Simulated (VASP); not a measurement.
TlSn:

```
Tl Sn
1.0
     3.61473    0.00000    0.00000
     0.00000    3.61473    0.00000
     0.00000    0.00000    4.37500
Tl Sn
1 1
Direct
  0.00000 0.00000 0.00000
  0.50000 0.50000 0.50000
```

* Program: VASP 6.6.1
* Task: relaxation of cell and atoms
* Functional: r2SCAN
* Potentials or basis: VASP PAW PBE potentials, release 64 (Tl_d, Sn_d)
* Cutoff: 600 eV
* k mesh: 7 × 7 × 6
* Occupations: methfessel-paxton, width 0.1 eV
* Spin: no spin polarisation

At the start: pressure 0.2 GPa; volume 28.58 Å³/atom.

Task: How do energy, volume and symmetry change on relaxing?

Result: Over 17 steps the energy falls by 17.2 meV/atom and the volume is 28.49 Å³/atom (-0.3 %); space group P4/mmm (No. 123, to 0.05 Å).

Step by step:
| step | energy change (eV) | largest force (eV/Å) | pressure (GPa) | volume (Å³) |
| --- | --- | --- | --- | --- |
| 1 | 0.0000 | 0.0000 | 0.15 | 57.16 |
| 2 | -0.0001 | 0.0000 | 0.01 | 57.39 |
| 3 | -0.0001 | 0.0000 | -0.03 | 57.45 |
| 4 | -0.0002 | 0.0000 | -0.05 | 57.46 |
| 5 | -0.0006 | 0.0000 | -0.10 | 57.50 |
| 6 | -0.0013 | 0.0000 | -0.15 | 57.58 |
| 7 | -0.0066 | 0.0000 | -0.21 | 57.73 |
| 8 | -0.0222 | 0.0000 | -0.58 | 57.99 |
| 9 | -0.0291 | 0.0000 | -0.97 | 58.30 |
| 10 | -0.0298 | 0.0000 | -0.93 | 58.25 |
| 11 | -0.0275 | 0.0000 | -0.80 | 58.14 |
| 12 | -0.0305 | 0.0000 | -0.89 | 58.21 |
| 13 | -0.0307 | 0.0000 | -0.90 | 58.23 |
| 14 | -0.0318 | 0.0000 | -0.76 | 58.01 |
| 15 | -0.0339 | 0.0000 | -0.32 | 57.40 |
| 16 | -0.0328 | 0.0000 | 0.62 | 56.18 |
| 17 | -0.0343 | 0.0000 | 0.00 | 56.97 |

Final structure:
```
CELL_PARAMETERS angstrom
3.77335 0.00000 0.00000
0.00000 3.77335 0.00000
0.00000 0.00000 4.00156
ATOMIC_POSITIONS crystal
Tl 0.00000 0.00000 0.00000
Sn 0.50000 0.50000 0.50000
```

Caveat: the PAW data sets were made with another functional, which shifts forces and pressure a little.

Timing: the r2SCAN cell relaxation behind this (2 atoms in its input) took 18 min of wall time on one MPI rank of Intel Xeon Platinum 8488C (Sapphire Rapids). Launch command: `mpirun -np 1 vasp_std > vasp.out`. The host was shared with other jobs, which can slow a run.
